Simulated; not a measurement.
**TiS2: stable or not**

It was relaxed at this level from a cell as deposited in COD.

These are results of an electronic-structure code, DFT PBE, scalar-relativistic, plane waves, PAW, not measurements. Settings of the last relaxation (3-atom cell): 420 eV, 18×18×8 k points, Gaussian smearing of 0.10 eV, no spin polarisation.

```
Ti S
1.0
     3.41624    0.00000    0.00000
    -1.70812    2.95855    0.00000
     0.00000    0.00000    6.57375
Ti S
1 2
Direct
  0.00000 0.00000 0.00000
  0.33333 0.66667 0.21574
  0.66667 0.33333 0.78426
```

Energies over the elements count from the elements' standard structures at the same level, with no fitted energy shifts.

Question: These tests were run: energy against the elements; phonons on a 3×3×1 q mesh. What do they show?

Answer:

```json
{"test": "energy against the elements", "result": "−1.31 eV/atom"}
{"test": "phonons on a 3×3×1 q mesh", "result": "no imaginary mode on the mesh"}
```

It fails none of these tests. Competing phases weren't compared here.

Weakly bound directions are ill-defined at this level, which has no dispersion term. The reference form of S is held partly by dispersion forces, which this level lacks. The run for the phonons used an 18×18×8 k mesh and Fermi–Dirac smearing of 0.15 eV.

Wall-clock times, where recorded: PBE single point (3 atoms), 3.7 s; PBE cell relaxation (2 runs, 3 atoms), 19 s to 1.7 min each; PBE phonon run, 36 min. They ran on one thread of Intel Xeon 6975P-C (Granite Rapids). Each time covers all that its run computed. The hosts were shared, and the program was a development build.
